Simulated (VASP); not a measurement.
Set up this calculation in VASP 6.6.1, as the native input.

```yaml
Task: single point
Functional: RPBE
Potentials_or_basis: VASP PAW PBE potentials, release 64 (Ti_sv, S)
Cutoff: 520 eV
k_mesh: 9 × 9 × 5
Occupations: gaussian, width 0.05 eV
Spin: no spin polarisation
Further_INCAR_settings: ALGO = Normal; EDIFF = 1e-07
```

The structure of TiS2 lies in POSCAR:

```
TiS2
3.412
    1.000000000000      0.000000000000      0.000000000000
   -0.500000000000      0.866025403781      0.000000000000
    0.000000000000      0.000000000000      1.669109026964
Ti S
1 2
Direct
    0.0000000000      0.0000000000      0.0000000000
    0.6666666667      0.3333333333      0.7500000000
    0.3333333333      0.6666666667      0.2500000000
```

One way to write it, as run:

INCAR

```
  ALGO = Normal
  EDIFF = 1E-7
  ENCUT = 520
  GGA = RP
  ISIF = 2
  ISMEAR = 0
  LASPH = True
  LCHARG = True
  LELF = True
  LREAL = False
  LVHAR = True
  LWAVE = False
  NELM = 80
  PREC = Accurate
  SIGMA = 0.05
```

KPOINTS

```
k-points
0
Gamma
  9 9 5
```

Potentials or basis: VASP PAW PBE potentials, release 64 (Ti_sv, S).

The run is started by

```sh
$ cat potpaw_PBE.64/Ti_sv/POTCAR potpaw_PBE.64/S/POTCAR > POTCAR
$ mpirun -np 1 vasp_std > vasp.out
```

Results of the run:

The pressure is 3.1 GPa, the largest force is 0.068 eV/Å and the band gap on the k mesh is none (metal or under the smearing width).

Caveat: the PAW data sets were made with another functional, which shifts forces and pressure a little.

It took 32 s on 1 thread of AMD EPYC 9R45 (Zen 5), with other jobs on the host, peak memory 0.17 GiB.
